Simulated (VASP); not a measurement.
# CsBr (Pm-3m) in VASP: a series of runs

The runs below take CsBr through single point, with PBE.

All numbers are computed with VASP 6.6.1; they aren't measurements. Logs are shortened: lines on timing, memory, paths and dates and some standing lists are left out, and cuts for length are marked.

### Step 1. Starting point

It takes space group Pm-3m (No. 221, cubic). Conventional cell: a = 4.326 Å, b = 4.326 Å, c = 4.326 Å, α = 90.00°, β = 90.00°, γ = 90.00°. Around Cs (site symmetry m-3m) lie 8 Br at 3.75 Å. Br (site symmetry m-3m) is surrounded by 8 Cs at 3.75 Å.

The cell comes from a database or a generator and needn't be the stable form of this composition.

### Step 2. Single point, PBE

Contents of INCAR:

```
SYSTEM = CsBr
PREC     = Accurate       ! precision mode
ENCUT    = 350            ! plane-wave cutoff, eV
EDIFF    = 1E-6           ! SCF threshold, eV
ISMEAR   = 0              ! smearing method
SIGMA    = 0.05           ! smearing width, eV
LREAL    = .FALSE.        ! projectors in reciprocal space
LASPH    = .TRUE.         ! aspherical terms in the spheres
NELM     = 100            ! most SCF steps
ALGO     = Normal         ! electronic algorithm
ISIF     = 2              ! what is computed and relaxed
LWAVE    = .FALSE.        ! write WAVECAR
LCHARG   = .FALSE.        ! write CHGCAR
GGA      = PE             ! functional
ADDGRID  = .FALSE.
```

Contents of KPOINTS:

```
regular mesh
0
G
  2 2 2
  0 0 0
```

Contents of POSCAR:

```
CsBr
1.0
    4.3256222200      0.0000000000      0.0000000000
    0.0000000000      4.3256222200      0.0000000000
    0.0000000000      0.0000000000      4.3256222200
Cs Br
1 1
Direct
    0.0000000000      0.0000000000      0.0000000000
    0.5000000000      0.5000000000      0.5000000000
```

Potentials or basis: VASP PAW PBE potentials, release 64 (Cs_sv, Br).

The run is started by

```bash
> cat potpaw_PBE.64/Cs_sv/POTCAR potpaw_PBE.64/Br/POTCAR > POTCAR
> mpirun -np 1 vasp_std > vasp.out
```

OUTCAR:

```text
SYSTEM = CsBr
   PREC = Accurate
   ENCUT = 350
   EDIFF = 1E-6
   ISMEAR = 0
   LREAL = .FALSE.
   LASPH = .TRUE.
   NELM = 100
   ISIF = 2
   GGA = PE

 Found      4 irreducible k-points:

 Following reciprocal coordinates:
            Coordinates               Weight
  0.000000  0.000000  0.000000      1.000000
  0.500000  0.000000  0.000000      3.000000
  0.500000  0.500000  0.000000      3.000000
  0.500000  0.500000  0.500000      1.000000
   k-points           NKPTS =      4   k-points in BZ     NKDIM =      4   number of bands    NBANDS=     12
   number of dos      NEDOS =    301   number of ions     NIONS =      2
   total plane-waves  NPLWV =  21952
   dimension x,y,z NGX =    28 NGY =   28 NGZ =   28
   dimension x,y,z NGXF=    56 NGYF=   56 NGZF=   56
   ions per type =               1   1
   NGX,Y,Z   is equivalent  to a cutoff of  10.76, 10.76, 10.76 a.u.
   NGXF,Y,Z  is equivalent  to a cutoff of  21.52, 21.52, 21.52 a.u.
 SYSTEM =  CsBr
   PREC   = accura    normal or accurate (medium, high low for compatibility)
   ISTART =      0    job   : 0-new  1-cont  2-samecut
   ICHARG =      2    charge: 1-file 2-atom 10-const
   ISPIN  =      1    spin polarized calculation?
   LNONCOLLINEAR =      F non collinear calculations
   LSORBIT =      F    spin-orbit coupling
   LASPH  =      T    aspherical Exc in radial PAW
   ENCUT  =  350.0 eV  25.72 Ry    5.07 a.u.   6.60  6.60  6.60*2*pi/ulx,y,z
   NELM   =    100;   NELMIN=  2; NELMDL= -5     # of ELM steps
   EDIFF  = 0.1E-05   stopping-criterion for ELM
   LREAL  =      F    real-space projection
   EDIFFG = 0.1E-04   stopping-criterion for IOM
   NSW    =      0    number of steps for IOM
   IBRION =     -1    ionic relax: 0-MD 1-quasi-New 2-CG
   NFREE  =      0    steps in history (QN), initial steepest desc. (CG)
   ISIF   =      2    stress and relaxation
   ISYM   =      2    0-nonsym 1-usesym 2-fastsym
   POTIM  = 0.5000    time-step for ionic-motion
   TEBEG  =    0.0;   TEEND  =   0.0 temperature during run
   PSTRESS=    0.0 pullay stress
   NELECT =      16.0000    total number of electrons
   NUPDOWN=      -1.0000    fix difference up-down
   EMIN   =  10.00;   EMAX   =-10.00  energy-range for DOS
   EFERMI =   0.00;   METHOD = LEGACY
   ISMEAR =     0;   SIGMA  =   0.05  broadening in eV -4-tet -1-fermi 0-gaus
   EFERMI_NEDOS =   21; number of points for ismear=-14 and -15
   IALGO  =     38    algorithm
   IMIX   =      4    mixing-type and parameters
     AMIX     =   0.40;   BMIX     =  1.00
     AMIX_MAG =   1.60;   BMIX_MAG =  1.00
  volume/ion in A,a.u.               =      40.47       273.09
  Fermi-wavevector in a.u.,A,eV,Ry     =   0.953673  1.802181 12.374397  0.909493
  Thomas-Fermi vector in A             =   2.082350
   LORBIT       =      0    0 simple, 1 ext, 2 COOP (PROOUT), +10 PAW based schemes
   GGA     = PE    functional components
   LHFCALC =     F    Hartree Fock is set to
   AEXX    =    0.0000 exact exchange contribution
   IVDW    =     0    specifies the selected vdW correction
   LEPSILON=     F    determine dielectric tensor
   LRPA    =     F    only Hartree local field effects (RPA)
 non-spin polarized calculation
 Gauss-broadening in eV      SIGMA  =   0.05
  energy-cutoff  :      350.00
  volume of cell :       80.94
 maximum number of plane-waves:      1228
 NGX is ok and might be reduce to    28
   NGX = 13   NGY = 13   NGZ = 13

 number of electron      16.0000003 magnetization

 Free energy of the ion-electron system (eV)
  ---------------------------------------------------
  ext. energy  EPLUGINS =         0.00000000
  ---------------------------------------------------
  free energy    TOTEN  =        -5.86698344 eV

  energy without entropy =       -5.86698344  energy(sigma->0) =       -5.86698344

 E-fermi :  -0.0779     XC(G=0):  -7.9255

 val. band max:       -0.3379507040   @ k =   0.5000   0.5000   0.0000
 cond. band min:       4.0141387763   @ k =   0.0000   0.0000   0.0000
 fundamental gap:      4.3520894803
 Fermi energy:        -0.0779071319

 k-point     1 :       0.0000    0.0000    0.0000
  band No.  band energies     occupation
      1     -20.2642      2.00000
      2     -12.6545      2.00000
      3      -6.8699      2.00000
      4      -6.8699      2.00000
      5      -6.8699      2.00000
      6      -0.3503      2.00000
      7      -0.3503      2.00000
      8      -0.3503      2.00000
      9       4.0141      0.00000
     10       4.5227      0.00000
     11       4.5227      0.00000
     12       8.5988      0.00000

 k-point     2 :       0.5000    0.0000    0.0000
  band No.  band energies     occupation
      1     -20.2168      2.00000
      2     -12.6674      2.00000
      3      -7.2295      2.00000
      4      -6.7755      2.00000
      5      -6.7755      2.00000
      6      -1.6275      2.00000
      7      -0.5417      2.00000
      8      -0.5417      2.00000
      9       5.4854      0.00000
     10       6.7730      0.00000
     11       7.2251      0.00000
     12       7.9493      0.00000

 k-point     3 :       0.5000    0.5000    0.0000
  band No.  band energies     occupation
      1     -20.1758      2.00000
      2     -12.5563      2.00000
      3      -7.4104      2.00000
      4      -7.4104      2.00000
      5      -6.7157      2.00000
      6      -0.9196      2.00000
      7      -0.9196      2.00000
      8      -0.3380      2.00000
      9       4.8263      0.00000
     10       5.0756      0.00000
     11       6.7775      0.00000
     12       6.7775      0.00000

 k-point     4 :       0.5000    0.5000    0.5000
  band No.  band energies     occupation
      1     -20.1370      2.00000
      2     -12.4839      2.00000
      3      -7.2473      2.00000
      4      -7.2473      2.00000
      5      -7.2473      2.00000
      6      -1.4716      2.00000
      7      -1.4716      2.00000
      8      -1.4716      2.00000
      9       7.7950      0.00000
     10       7.7950      0.00000
     11       7.7950      0.00000
     12       8.6370      0.00000

------------------------ aborting loop because EDIFF is reached ----------------------------------------

  FORCE on cell =-STRESS in cart. coord.  units (eV):
  Direction    XX          YY          ZZ          XY          YZ          ZX
  --------------------------------------------------------------------------------------
  -------------------------------------------------------------------------------------
  Total        0.7093506      0.7093506      0.7093506     -0.0000000     -0.0000000      0.0000000
  in kB       14.0418957     14.0418957     14.0418957     -0.0000000     -0.0000000      0.0000000
  external PRESSURE =      14.0418957 kB  Pullay stress =       0.0000000 kB

 VOLUME and BASIS-vectors are now :
 -----------------------------------------------------------------------------
  energy-cutoff  :      350.00
  volume of cell :       80.94
      direct lattice vectors                 reciprocal lattice vectors
     4.325622220  0.000000000  0.000000000     0.231180614  0.000000000  0.000000000
     0.000000000  4.325622220  0.000000000     0.000000000  0.231180614  0.000000000
     0.000000000  0.000000000  4.325622220     0.000000000  0.000000000  0.231180614

 POSITION                                       TOTAL-FORCE (eV/Angst)
 -----------------------------------------------------------------------------------
      0.00000      0.00000      0.00000         0.000000      0.000000      0.000000
      2.16281      2.16281      2.16281         0.000000      0.000000      0.000000
 -----------------------------------------------------------------------------------
    total drift:                                0.000000      0.000000      0.000000

  FREE ENERGIE OF THE ION-ELECTRON SYSTEM (eV)
  ---------------------------------------------------
  free  energy   TOTEN  =        -5.8669834432 eV

  energy  without entropy=       -5.8669834432  energy(sigma->0) =       -5.86698344
```

Wall time 4.2 s (1 thread of AMD EPYC 7R13 (Zen 3), shared host); peak memory 0.12 GiB.

These settings aren't checked as converged: the numbers below hold their error.

Results:

| Quantity | Value |
| --- | --- |
| Free energy | -5.8670 eV |
| Pressure | 1.4 GPa |
| Band gap on the k mesh | 4.35 eV, indirect (least direct gap 4.36 eV) |

Caveat: the k mesh is coarse (spacing up to 0.73 Å⁻¹), so the values aren't converged; spin-orbit coupling is left out, which moves the levels of the heavy elements.

### Step 3. Single point, PBE

Edit INCAR of step 2 so:

```diff
@@ -2,3 +2,3 @@
 PREC     = Accurate       ! precision mode
-ENCUT    = 350            ! plane-wave cutoff, eV
+ENCUT    = 400            ! plane-wave cutoff, eV
 EDIFF    = 1E-6           ! SCF threshold, eV
```

KPOINTS is that of step 2.

POSCAR is that of step 2.

Potentials or basis: VASP PAW PBE potentials, release 64 (Cs_sv, Br).

The run is started by

```bash
> cat potpaw_PBE.64/Cs_sv/POTCAR potpaw_PBE.64/Br/POTCAR > POTCAR
> mpirun -np 1 vasp_std > vasp.out
```

It took 4.5 s on 1 thread of AMD EPYC 7R13 (Zen 3), shared host; peak memory 0.12 GiB.

These settings aren't checked as converged: the numbers below hold their error.

What came out:

```
Free energy            : -5.8667 eV
Pressure               : 1.4 GPa
Band gap on the k mesh : 4.35 eV, indirect (least direct gap 4.37 eV)
```

Caveat: the k mesh is coarse (spacing up to 0.73 Å⁻¹), so the values aren't converged; spin-orbit coupling is left out, which moves the levels of the heavy elements.

### Step 4. The reference run

An earlier run on the cell as given: functional PBE; potentials or basis VASP PAW PBE potentials, release 64 (Cs_sv, Br); cutoff 520 eV; k mesh 6 × 6 × 6; occupations fermi-dirac, width 0.05 eV; no spin polarisation.

* Pressure: 0.6 GPa
* Band gap on the k mesh: 4.41 eV, indirect (least direct gap 4.42 eV)
